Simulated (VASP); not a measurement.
Here is a VASP 6.6.1 calculation.

The input INCAR:

```
SYSTEM = ZrSnTe
ALGO = Normal
EDIFF = 1E-6
ENCUT = 520
ISIF = 2
ISMEAR = -1
LASPH = .TRUE.
LCHARG = .FALSE.
LMAXMIX = 4
LMIXTAU = .TRUE.
LREAL = .FALSE.
LWAVE = .FALSE.
METAGGA = TPSS
NBANDS = 41
NELM = 80
PREC = Accurate
SIGMA = 0.05
```

Contents of KPOINTS:

```
k-points
0
G
  5 5 3
  0 0 0
```

POSCAR

```
ZrSnTe
1.0
    4.0970792600      0.0000000000      0.0000000000
    0.0000000000      4.0970792600      0.0000000000
    0.0000000000      0.0000000000      8.7858365800
Te Sn Zr
2 2 2
Direct
    0.0000000000      0.5000000000      0.3805865400
    0.5000000000      0.0000000000      0.6194134600
    0.5000000000      0.5000000000      0.0000000000
    0.0000000000      0.0000000000      0.0000000000
    0.0000000000      0.5000000000      0.7364346300
    0.5000000000      0.0000000000      0.2635653700
```

File KPOINTS_OPT:

```
path GXMGZRAZ,XR,MA
10
line-mode
reciprocal
 0.0000000000  0.0000000000  0.0000000000  G
 0.0000000000  0.5000000000  0.0000000000  X

 0.0000000000  0.5000000000  0.0000000000  X
 0.5000000000  0.5000000000  0.0000000000  M

 0.5000000000  0.5000000000  0.0000000000  M
 0.0000000000  0.0000000000  0.0000000000  G

 0.0000000000  0.0000000000  0.0000000000  G
 0.0000000000  0.0000000000  0.5000000000  Z

 0.0000000000  0.0000000000  0.5000000000  Z
 0.0000000000  0.5000000000  0.5000000000  R

 0.0000000000  0.5000000000  0.5000000000  R
 0.5000000000  0.5000000000  0.5000000000  A

 0.5000000000  0.5000000000  0.5000000000  A
 0.0000000000  0.0000000000  0.5000000000  Z

 0.0000000000  0.5000000000  0.0000000000  X
 0.0000000000  0.5000000000  0.5000000000  R

 0.5000000000  0.5000000000  0.0000000000  M
 0.5000000000  0.5000000000  0.5000000000  A
```

Potentials or basis: VASP PAW PBE potentials, release 64 (Te, Sn_d, Zr_sv).

Run with:

```sh
$ cat potpaw_PBE.64/Te/POTCAR potpaw_PBE.64/Sn_d/POTCAR potpaw_PBE.64/Zr_sv/POTCAR > POTCAR
$ mpirun -np 1 vasp_std > vasp.out
```

(1) Estimate the pressure.

(2) Predict the largest force.

(3) Predict the band gap along the path.

Answers

(1) -0.8 GPa.

(2) 0.035 eV/Å.

(3) none (metal or under the smearing width).

Caveat: the PAW data sets were made with another functional, which shifts forces and pressure a little; spin-orbit coupling is left out, which moves the levels of the heavy elements.

Cost: the TPSS band structure behind this (6 atoms in its input) took 19 min of wall time on one MPI rank of Intel Xeon Platinum 8375C (Ice Lake). The host was shared with other jobs.
